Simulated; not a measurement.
# InTe under pressure: fit and missing row

InTe, Fm-3m, a = 6.229 Å. The structure is a COD entry; whether it is the stable form wasn't checked. The program: r2SCAN, PAW, 500 eV, Γ-centred 12×12×12 mesh on 2 atoms, Gaussian smearing 0.10 eV; no spin polarisation. Cell and atoms are relaxed at each pressure, and no other structure is tried, so the rows at high pressure may lie past a change of phase.

```tsv
V (Å³/atom)	P (GPa)
?	59.99
22.204	30.02
24.748	14.98
26.594	7.99
28.559	2.95
30.210	0.00
32.732	-2.97
```

Take V0 = 30.210 Å³/atom, fit the third-order Birch–Murnaghan form to the other rows, and predict the missing volume.

With the Eulerian strain f = ½[(V0/V)^(2/3) − 1] and y = P/[3f(1 + 2f)^(5/2)], the form is the line y = B0 + 1.5 B0 (B0′ − 4) f. Rows (f, y): 0.11393, 52.6; 0.07110, 50.4; 0.04435, 48.6; 0.01909, 46.9; -0.02602, 43.5. Means f = 0.04449, y = 48.400; Σ(Δf)² = 0.01115, ΣΔfΔy = 0.7284; the slope is their ratio. y = 45.49 + 65.35 f GPa, so B0 = 45.5 GPa and B0′ = 4 + 2 × (65.35)/(3 × 45.49) = 4.96. P = 59.99 GPa is met at f = 0.16999 (y = 56.60), so V = V0 (1 + 2f)^(−3/2) = 19.476 Å³/atom. The run gave 19.416 Å³/atom, so the fit is 0.060 Å³/atom too high, 0.45 % of the span of the series, against an rms of 0.018 Å³/atom on the fitted rows. The row lies outside the fitted range. A fourth-order term fitted to the same rows gives P = 59.14 GPa at this row's volume (the line 60.89, the run 59.99), no gain. Also, this row ran on the mesh 14×14×14, its neighbour on 12×12×12, which can shift it a little.

The mesh isn't the same in all rows (12×12×12, 14×14×14).

Run times: 7 of the runs behind this (inputs of 2 atoms) took 44 to 67 s of wall time each (median 48 s), on one thread (processor not recorded). For example: r2SCAN cell relaxation, 48 s. The program was a development build.
